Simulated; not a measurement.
## GeH4 — Ge-73 NMR of the central transition

Cell: a measured structure from the Crystallography Open Database (COD), ions relaxed with PBE at fixed cell.

```yaml
crystal:
  lattice:
    - [4.53932, 0.00000, 0.00000]
    - [0.00000, 7.35565, 0.00000]
    - [0.00000, 0.00000, 8.15934]
  atoms:
    - { symbol: Ge, position: [0.34997, 0.49127, 0.35630] }
    - { symbol: Ge, position: [0.84997, 0.00873, 0.64370] }
    - { symbol: Ge, position: [0.65003, 0.99127, 0.14370] }
    - { symbol: Ge, position: [0.15003, 0.50873, 0.85630] }
    - { symbol: H, position: [0.11622, 0.63680, 0.32188] }
    - { symbol: H, position: [0.61622, 0.86320, 0.67812] }
    - { symbol: H, position: [0.88378, 0.13680, 0.17812] }
    - { symbol: H, position: [0.38378, 0.36320, 0.82188] }
    - { symbol: H, position: [0.19788, 0.31336, 0.40566] }
    - { symbol: H, position: [0.69788, 0.18664, 0.59434] }
    - { symbol: H, position: [0.80212, 0.81336, 0.09434] }
    - { symbol: H, position: [0.30212, 0.68664, 0.90566] }
    - { symbol: H, position: [0.53506, 0.45956, 0.20133] }
    - { symbol: H, position: [0.03506, 0.04044, 0.79867] }
    - { symbol: H, position: [0.46494, 0.95956, 0.29867] }
    - { symbol: H, position: [0.96494, 0.54044, 0.70133] }
    - { symbol: H, position: [0.55270, 0.55473, 0.49559] }
    - { symbol: H, position: [0.05270, 0.94527, 0.50441] }
    - { symbol: H, position: [0.44730, 0.05473, 0.00441] }
    - { symbol: H, position: [0.94730, 0.44527, 0.99559] }
```

Atoms are numbered from 1 in the order listed; like atoms form one site, named after its first atom.

The numbers come from a DFT calculation (PBE, plane waves and PAW, scalar-relativistic, 420 eV cutoff, Γ-centred 6×4×4 k-points, Fermi–Dirac smearing 0.02 eV).

Ge-73 has I = 9/2 and Q = -196.0 mb (Pyykkö 2018); at 14.1 T its Larmor frequency is ν₀ = 21.0 MHz. Only the quadrupole interaction is simulated: positions count from each site's isotropic chemical shift, and J coupling is left out, as are shift anisotropy and dipolar coupling, which fast spinning averages.

Simulated pattern of one Ge site (fast magic-angle spinning, Gaussian broadening 0.02 kHz):

```json
{"offset (kHz)": "-0.7129", "height": "0"}
{"offset (kHz)": "-0.6806", "height": "4"}
{"offset (kHz)": "-0.6484", "height": "8"}
{"offset (kHz)": "-0.6161", "height": "9"}
{"offset (kHz)": "-0.5838", "height": "19"}
{"offset (kHz)": "-0.5516", "height": "23"}
{"offset (kHz)": "-0.5193", "height": "24"}
{"offset (kHz)": "-0.4870", "height": "27"}
{"offset (kHz)": "-0.4547", "height": "29"}
{"offset (kHz)": "-0.4225", "height": "33"}
{"offset (kHz)": "-0.3902", "height": "46"}
{"offset (kHz)": "-0.3579", "height": "100"}
{"offset (kHz)": "-0.3256", "height": "79"}
{"offset (kHz)": "-0.2934", "height": "76"}
{"offset (kHz)": "-0.2611", "height": "89"}
{"offset (kHz)": "-0.2288", "height": "66"}
{"offset (kHz)": "-0.1965", "height": "54"}
{"offset (kHz)": "-0.1643", "height": "47"}
{"offset (kHz)": "-0.1320", "height": "42"}
{"offset (kHz)": "-0.0997", "height": "38"}
{"offset (kHz)": "-0.0674", "height": "35"}
{"offset (kHz)": "-0.0352", "height": "33"}
{"offset (kHz)": "-0.0029", "height": "11"}
{"offset (kHz)": "0.0294", "height": "0"}
```

**Question.** Which |C_Q| and η does the pattern imply?

**Answer.** The pattern spans 0.673 kHz before broadening and its centre of gravity is at -0.293 kHz, which fixes P_Q; the places of the horns and steps fix η. That gives P_Q = 2.11 MHz, |C_Q| = 1.95 MHz and η = 0.70. The sign of C_Q can't be read from the pattern.

Timing: the run behind this (20 atoms in its input) took 86 s of wall time on one thread of Intel Xeon Platinum 8488C (Sapphire Rapids). Command: `dft run input.yaml --threads 1 --pin off --max-ram 3072MiB --backend cpu --events-out ev --progress --plain --runs-dir out`. The host was shared, and the program was a development build.
